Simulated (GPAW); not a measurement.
**ErS in GPAW: convergence with k mesh**

Input of the first run (k mesh 2 × 2 × 2); the others differ in this setting and in those tied to it:

run.py

```python
from ase.dft.bandgap import bandgap
from ase.io import read, write
from ase.units import GPa
from gpaw import GPAW, PW

atoms = read('POSCAR')
atoms.set_initial_magnetic_moments([3.0, 0.0])

calc = GPAW(mode=PW(800),
            xc='LDA',
            kpts={'size': (2, 2, 2), 'gamma': True},
            occupations={'name': 'fermi-dirac', 'width': 0.05},
            nbands=28,
            convergence={'density': 1e-05, 'energy': 1e-05},
            maxiter=100,
            txt='gpaw.txt')
atoms.calc = calc
energy = atoms.get_potential_energy()
forces = atoms.get_forces()
stress = atoms.get_stress()
calc.write('gs.gpw')
write('result.traj', atoms)
print(f'Energy: {energy:.6f} eV')
print('Forces (eV/A):')
print(forces.round(4))
print('Stress (GPa):', (stress / GPa).round(3))
print('Moments:', calc.get_magnetic_moments().round(3))
print('Fermi level:', round(calc.get_fermi_level(), 4), 'eV')
print(f'Gap: {bandgap(calc)[0]:.4f} eV, direct: {bandgap(calc, direct=True)[0]:.4f} eV')
```

POSCAR

```
ErS
1.0
    0.0000000000      2.7210000000      2.7210000000
    2.7210000000      0.0000000000      2.7210000000
    2.7210000000      2.7210000000      0.0000000000
Er S
1 1
Direct
    0.0000000000      0.0000000000      0.0000000000
    0.5000000000      0.5000000000      0.5000000000
```

Potentials or basis: the program's PAW data sets (release 1.2.1) made for this functional, pw.

Launch:

```sh
$ OMP_NUM_THREADS=1 python run.py
```

Hardware: 1 thread of Arm Neoverse V1, on a shared host.

Task: The values tried are 2 × 2 × 2, 3 × 3 × 3, 4 × 4 × 4, 5 × 5 × 5, 6 × 6 × 6, 8 × 8 × 8, 9 × 9 × 9, 11 × 11 × 11, loosest first. From which on does the energy stay within 1 meV/atom of the tightest run that finished?

Result: From 9 × 9 × 9 on.

```tsv
k mesh	energy less the tightest run, at zero smearing (meV/atom)	pressure (GPa)	largest site moment (μB)	SCF cycles	CPU time (s)	peak memory (GiB)
2 × 2 × 2	205.55	-2.97	2.58	19	23	0.2
3 × 3 × 3	-11.97	-1.90	2.42	16	24	0.2
4 × 4 × 4	-4.16	-1.18	2.32	19	49	0.21
5 × 5 × 5	3.80	-0.81	2.26	17	53	0.21
6 × 6 × 6	2.74	-0.99	2.31	17	81	0.23
8 × 8 × 8	1.03	-1.03	2.30	16	130	0.25
9 × 9 × 9	0.85	-0.99	2.30	17	170	0.27
11 × 11 × 11	0.00	-0.96	2.29	17	260	0.31
```

Against the tightest run, the pressure stays within 0.1 GPa from 6 × 6 × 6 on; the largest site moment stays within 0.02 μB from 6 × 6 × 6 on. Meshes of other sizes hit other points, so gaps and Fermi surfaces needn't settle smoothly. The tightest run that finished is the yardstick and may itself not be fully converged.

Caveat, for the tightest run too: one-centre terms of the f shell are cut off; the magnetic or orbital state may not be the lowest; spin-orbit coupling is left out, which moves the levels of the heavy elements; without U or exact exchange the f levels are misplaced, which can close gaps and shift moments and volumes. The state reached can hang on the start; a lower one may exist.
